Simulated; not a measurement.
Calculated gradients around a point defect for MgF2 with Cl replacing F

Defect: Cl replacing F, neutral cell, 36 atoms; a supercell of MgF2 (rutile type, P4_2/mnm) built from an entry of the Crystallography Open Database (COD), with the ions relaxed around the defect (PBE).

```cif
data_Mg12ClF23
_symmetry_space_group_name_H-M 'Pmm2'
_symmetry_Int_Tables_number 25
_cell_length_a 6.5407
_cell_length_b 9.1560
_cell_length_c 6.5407
_cell_angle_alpha 90.000
_cell_angle_beta 90.000
_cell_angle_gamma 90.000
loop_
_atom_site_label
_atom_site_type_symbol
_atom_site_symmetry_multiplicity
_atom_site_Wyckoff_symbol
_atom_site_fract_x
_atom_site_fract_y
_atom_site_fract_z
Mg1 Mg 1 a 0.0000 0.0000 0.9552
Mg2 Mg 2 g 0.0000 0.3344 0.0073
Mg4 Mg 1 c 0.5000 0.0000 0.4998
Mg5 Mg 2 h 0.5000 0.3349 0.5046
Mg7 Mg 2 g 0.0000 0.1834 0.5240
Mg8 Mg 1 b 0.0000 0.5000 0.4965
Mg10 Mg 2 h 0.5000 0.1676 0.9951
Mg11 Mg 1 d 0.5000 0.5000 0.0099
Cl Cl 1 a 0.0000 0.0000 0.2868
F14 F 2 g 0.0000 0.3338 0.3075
F16 F 1 c 0.5000 0.0000 0.8021
F17 F 2 h 0.5000 0.3400 0.8063
F19 F 4 i 0.3040 0.1711 0.5141
F20 F 2 f 0.3024 0.5000 0.4957
F22 F 4 i 0.8020 0.1706 0.9732
F23 F 2 f 0.8021 0.5000 0.0153
F25 F 1 a 0.0000 0.0000 0.6789
F26 F 2 g 0.0000 0.3470 0.7062
F28 F 1 c 0.5000 0.0000 0.1964
F29 F 2 h 0.5000 0.3284 0.2007
```

One atom of each set is listed; the run and its k-mesh use a cell of 36 atoms with edges of 6.54, 6.54, 9.16 Å.

All values are calculated (DFT, PBE, plane waves and PAW, scalar-relativistic, 420 eV cutoff, Γ-centred 3×3×2 k-points, Fermi–Dirac smearing 0.01 eV), not measured.

Conventions: |V_zz| ≥ |V_yy| ≥ |V_xx|, η = (V_xx − V_yy)/V_zz, C_Q = eQV_zz/h.

Moments used: Q(35Cl) = -81.12 mb; Q(25Mg) = 199.4 mb. A dash for C_Q marks nuclei without such a moment.

The last gradient column comes from a run on the pure host: its own cell of 6 atoms at the same lattice, PBE, 7×7×11 k-points, ions relaxed with PBE. Small differences can come from the two k-meshes. Its pressure is 5 GPa.

Question: List the sites by distance from the defect with their parameters.

Answer: The run is not spin-polarised.

```json
{"site": "Cl", "atoms alike": "1", "distance (Å)": "0.00", "to the next image (Å)": "6.54", "V_zz (10²¹ V/m²)": "-4.79", "η": "0.05", "C_Q (MHz)": "9.39", "V_zz (η) in the pure host": "F -4.90 (0.34)"}
{"site": "Mg1", "atoms alike": "1", "distance (Å)": "2.17", "to the next image (Å)": "4.37", "V_zz (10²¹ V/m²)": "-2.72", "η": "0.42", "C_Q (MHz)": "-13.1", "V_zz (η) in the pure host": "0.73 (0.24)"}
{"site": "Mg7", "atoms alike": "2", "distance (Å)": "2.29", "to the next image (Å)": "5.26", "V_zz (10²¹ V/m²)": "-0.92", "η": "0.64", "C_Q (MHz)": "-4.44", "V_zz (η) in the pure host": "0.73 (0.24)"}
{"site": "F25", "atoms alike": "1", "distance (Å)": "2.56", "to the next image (Å)": "3.98", "V_zz (10²¹ V/m²)": "-4.16", "η": "0.93", "C_Q (MHz)": "–", "V_zz (η) in the pure host": "-4.90 (0.34)"}
{"site": "F22", "atoms alike": "4", "distance (Å)": "2.88", "to the next image (Å)": "4.93", "V_zz (10²¹ V/m²)": "-5.05", "η": "0.34", "C_Q (MHz)": "–", "V_zz (η) in the pure host": "-4.90 (0.34)"}
{"site": "F19", "atoms alike": "4", "distance (Å)": "2.94", "to the next image (Å)": "5.04", "V_zz (10²¹ V/m²)": "-4.99", "η": "0.42", "C_Q (MHz)": "–", "V_zz (η) in the pure host": "-4.90 (0.34)"}
{"site": "F14", "atoms alike": "2", "distance (Å)": "3.06", "to the next image (Å)": "6.10", "V_zz (10²¹ V/m²)": "-4.71", "η": "0.76", "C_Q (MHz)": "–", "V_zz (η) in the pure host": "-4.90 (0.34)"}
{"site": "F28", "atoms alike": "1", "distance (Å)": "3.32", "to the next image (Å)": "3.32", "V_zz (10²¹ V/m²)": "-5.18", "η": "0.38", "C_Q (MHz)": "–", "V_zz (η) in the pure host": "-4.90 (0.34)"}
{"site": "Mg4", "atoms alike": "1", "distance (Å)": "3.55", "to the next image (Å)": "3.55", "V_zz (10²¹ V/m²)": "0.99", "η": "0.30", "C_Q (MHz)": "4.76", "V_zz (η) in the pure host": "0.73 (0.24)"}
{"site": "Mg2", "atoms alike": "2", "distance (Å)": "3.57", "to the next image (Å)": "5.62", "V_zz (10²¹ V/m²)": "0.67", "η": "0.85", "C_Q (MHz)": "3.21", "V_zz (η) in the pure host": "0.73 (0.24)"}
{"site": "Mg10", "atoms alike": "2", "distance (Å)": "4.08", "to the next image (Å)": "4.08", "V_zz (10²¹ V/m²)": "0.78", "η": "0.17", "C_Q (MHz)": "3.74", "V_zz (η) in the pure host": "0.73 (0.24)"}
{"site": "F26", "atoms alike": "2", "distance (Å)": "4.20", "to the next image (Å)": "4.95", "V_zz (10²¹ V/m²)": "-4.74", "η": "0.55", "C_Q (MHz)": "–", "V_zz (η) in the pure host": "-4.90 (0.34)"}
{"site": "F17", "atoms alike": "2", "distance (Å)": "5.50", "to the next image (Å)": "5.50", "V_zz (10²¹ V/m²)": "-4.94", "η": "0.41", "C_Q (MHz)": "–", "V_zz (η) in the pure host": "-4.90 (0.34)"}
{"site": "Mg11", "atoms alike": "1", "distance (Å)": "5.91", "to the next image (Å)": "5.91", "V_zz (10²¹ V/m²)": "0.70", "η": "0.19", "C_Q (MHz)": "3.37", "V_zz (η) in the pure host": "0.73 (0.24)"}
```

The nearest sites are listed, then the nearest (where missing) and the farthest of each element: 14 of 20 sites, with |V_zz| up to 5.00 on the others.

Against the pure host, among the host's own atoms, the gradient tensor moves most on F25 at 2.56 Å, by 3.15 along its most changed direction (V_zz from -4.90 to -4.16); on Mg11, the farthest listed (5.91 Å), it moves by 0.04. On Mg1 and Mg7 the largest value lies along another axis than in the host, so the two V_zz can't be compared directly.

The impurity has 3 Mg at 2.17–2.29 Å.

The defect repeats with the cell of 36 atoms, so it feels its images. F28, Mg4, Mg10, F17 and Mg11 lie about as near to a second image as to the first, so V_zz and η there (zeros too) aren't those beside a lone defect. The relaxation keeps the site symmetry mm2 of the start, so the impurity can move only along its axis; a start off the site could end lower. The cell keeps the host's lattice, and with the defect in it the PBE pressure is 9 GPa. Where η is near 1 the sign of V_zz means little.

The relaxation (6 steps) took 3.1 min of wall time (3.1 min of CPU time) and 1.1 GiB at its peak, on 1 thread of AMD EPYC 9R14 (Zen 4) (x86_64; 2 cores open to the job, memory cap 3.0 GiB, no GPU), a shared host with a load of 0.8 a core.
